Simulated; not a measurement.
## ThTeO, settings compared

The command:

```bash
dft run input.yaml --threads 1 --pin off --max-ram 2560MiB --backend cpu --events-out ev --progress --plain --runs-dir out
```

The input file (plane waves):

```yaml
crystal:
  lattice:
    - [4.131486, 0.0, 0.0]
    - [0.0, 4.131486, 0.0]
    - [0.0, 0.0, 7.554841]
  atoms:
    - { symbol: Th, position: [0.25, 0.25, 0.17116] }
    - { symbol: Th, position: [0.75, 0.75, 0.82884] }
    - { symbol: Te, position: [0.25, 0.25, 0.63421] }
    - { symbol: Te, position: [0.75, 0.75, 0.36579] }
    - { symbol: O, position: [0.75, 0.25, 0.0] }
    - { symbol: O, position: [0.25, 0.75, 0.0] }
  symmetry: { tolerance: 0.0003 }
kpoints:
  mp_grid: { grid: [4, 4, 3], shift: [0, 0, 0] }
magnetization:
  spin_polarized: false
scf:
  occupations: { method: fermi_dirac }
hamiltonian:
  pseudopotentials: { kind: paw }
  xc: pbesol
basis:
  ecutwfc: 420
output:
  forces: true
  stress: true
  eigenvalues: true
```

Origin of the cell: a database entry, scaled a little.

The smearing width isn't typed, so it takes its default of 0.1 eV.

Output of this run (shortened):

```
SCF iter   1: F=—  HF=-41047.873909 eV  Δρ=1.18e-2  dr2=1.48e-1
SCF iter   2: F=—  HF=-41047.847073 eV  Δρ=3.62e-3  dr2=8.85e-3
SCF iter   3: F=—  HF=-41047.847611 eV  Δρ=1.92e-3  dr2=2.69e-3
SCF iter   4: F=—  HF=-41047.848370 eV  Δρ=3.28e-4  dr2=1.88e-4
SCF iter   5: F=—  HF=-41047.848379 eV  Δρ=6.35e-5  dr2=1.87e-5
SCF iter   6: F=—  HF=-41047.848374 eV  Δρ=2.27e-5  dr2=3.38e-6
SCF iter   7: F=—  HF=-41047.848373 eV  Δρ=7.67e-6  dr2=1.97e-7
SCF iter   8: F=-41047.848373 eV  HF=-41047.848373 eV  Δρ=2.24e-6  dr2=1.92e-8
SCF 1 converged in 8 iterations: F = -41047.848373 eV  dr2 = 1.92e-8
SCF converged after 8 iterations
Free energy (F): -41047.848373 eV
Harris-Foulkes:  -41047.848373 eV  (|F-HF|=1.20e-8)
Internal energy: -41047.836061 eV  (E = F + TS)
E sigma→0 (E₀):  -41047.842217 eV
Entropy (-TS):   -0.012312 eV (-2.052 meV/atom)
Fermi energy:    13.845625 eV
--- Per-component energies (eV) ---
  E_band       = -368.292666
  E_kinetic    = 1166.899277
  E_local      = -3341.767213  (includes V_loc(G=0)·N_el)
  E_nonlocal   = -198.597189
  E_hartree    = 1845.317951
  E_xc         = -1168.782940
  E_vxc        = -756.589586  (∫ρ·V_xc dr)
  E_paw        = -33222.700658  (= ΣΔE_a)
  E_vpaw       = -928.878346  (= ΣTr[D̂ρ^β])
  E_aug_tail   = 0.004484  (compensation charges beyond the density's cutoff)
  E_ewald      = -6129.304638
  E_core_change = 1.094863  (= ΣΔE_core)
  E_smearing   = -0.012312  (= −TS)
  Σ components = -41047.848373   (vs F -41047.848373, Δ=0.00e0)
--- Forces (eV/Å), atoms counted from 1 ---
  atom   1  Th     0.000000     0.000000    -0.462517
  atom   2  Th     0.000000     0.000000     0.462517
  atom   3  Te     0.000000     0.000000    -0.080055
  atom   4  Te     0.000000     0.000000     0.080055
  atom   5  O      0.000000     0.000000    -0.000000
  atom   6  O      0.000000     0.000000     0.000000
  max |Σ_I F_I| component: 2.78e-17 eV/Å
--- Stress (GPa, compression-positive) ---
       -2.985721       0.000000       0.000000
        0.000000      -2.985721       0.000000
        0.000000       0.000000      -2.730093
  P = ⅓ Tr σ = -2.9005 GPa (-29.005 kbar)
```

The same input was run again with these changes:

1. `scf.mixing.algorithm` default → broyden; `scf.mixing.beta` default → 0.1; `scf.mixing.ndim` default → 8
2. `scf.eigensolver.kind` default → davidson; `basis.precision` default → f64
3. `hamiltonian.xc` pbesol → pbe
4. `scf.mixing.preconditioner` default → ldos

```tsv
run	end	SCF iterations	P (GPa)	max force component (eV/Å)	moment (μB)	ΔE(σ→0) (meV/atom)
base	converged	8	-2.90	0.463	–	0
1	converged	13	-2.90	0.463	–	0.00
2	converged	9	-2.90	0.463	–	0.00
3	converged	8	1.54	0.242	–	–
4	converged	8	-2.90	0.462	–	0.00
```

Energies are compared only where functional, datasets, charge and starting cell are the same.

Caveats of the base run: no spin-orbit coupling, though heavy elements are present; the k mesh is coarse if the cell is a metal.

The base run took 5.3 s on 1 thread of Arm Neoverse V1, with other jobs on the host, peak memory 0.4 GiB, from the program's own first density.
